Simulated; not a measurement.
57Fe Mössbauer parameters in FeWClO4

Cell: a Materials Project structure (computed, not necessarily an observed phase), ions relaxed with PBE at fixed cell.

```cif
data_FeWClO4
_symmetry_space_group_name_H-M 'P4/nmm:1'
_symmetry_Int_Tables_number 129
_cell_length_a 6.7998
_cell_length_b 6.7998
_cell_length_c 5.5769
_cell_angle_alpha 90.000
_cell_angle_beta 90.000
_cell_angle_gamma 90.000
loop_
_atom_site_label
_atom_site_type_symbol
_atom_site_symmetry_multiplicity
_atom_site_Wyckoff_symbol
_atom_site_fract_x
_atom_site_fract_y
_atom_site_fract_z
Fe Fe 2 c 0.0000 0.5000 0.2657
W W 2 a 0.0000 0.0000 0.0000
Cl Cl 2 c 0.0000 0.5000 0.6607
O O 8 i 0.2154 0.0000 0.8157
```

One atom of each set is listed.

Level of theory: DFT, PBE, plane waves and PAW, scalar-relativistic, collinear spin, 420 eV cutoff, Γ-centred 3×3×4 k-points, Fermi–Dirac smearing 0.02 eV. Start moments as typed (μB): 5 on each Fe, none on the rest. The program fits them to the shells of the files, so those used differ somewhat.

Isomer shifts (against α-Fe) follow from the electron density at the nucleus, δ = α(ρ − ρ₀), with α = -0.366 mm s⁻¹ a₀³ and ρ₀ = 14904.00 a₀⁻³ from a line fitted to 10 measured compounds at this level of theory (rms miss 0.11 mm/s). ΔE_Q = ½eQV_zz(1 + η²/3)^½ with Q = 0.160 b for the 14.4 keV state. B_c is the Fermi-contact field along the atom's own moment; orbital and dipolar fields are not included.

**Question.** Where do the absorption lines lie when the magnetic splitting is averaged out (above the ordering temperature, with the gradients of this state)?

**Answer.** Fe (2 atoms a cell): δ = 0.56, |ΔE_Q| = 0.35 mm/s, a doublet at 0.39 and 0.74 mm/s.

**Question.** And the six lines of Fe from the contact field alone, leaving the quadrupole term aside?

**Answer.** With |B_c| = 31.5 T and nuclear moments 0.090604 and -0.15532 μN the lines lie at -4.52, -2.38, -0.24, 1.36, 3.50, 5.64 mm/s, in the ratio 3:2:1:1:2:3 for a powder. High-spin Fe(III) in oxides shows about 50 T, so a measured sextet would be far wider.

Runs of this kind can end above the lowest electronic state. With these PAW files V_zz is typically within 2 to 3 % of all-electron values, but misses above 10 % occur on Fe. All moments are parallel here, as the start or the cell imposes; many such compounds order antiparallel, where fields and spin densities carried over to other atoms largely cancel. The magnetic order is the one that the run reached from its start moments, not necessarily the measured one; the program found signs of a lower order. Semilocal functionals underestimate the core's spin polarisation, so contact fields of ionic iron come out too small in magnitude.

The relaxation (5 steps) took 35 s of wall time (2.2 min of CPU time) and 1 GiB at its peak, on 4 threads of Arm Neoverse V1 (aarch64; 8 cores open to the job, memory cap 8.0 GiB, no GPU), a shared host with a load of 0.3 a core.
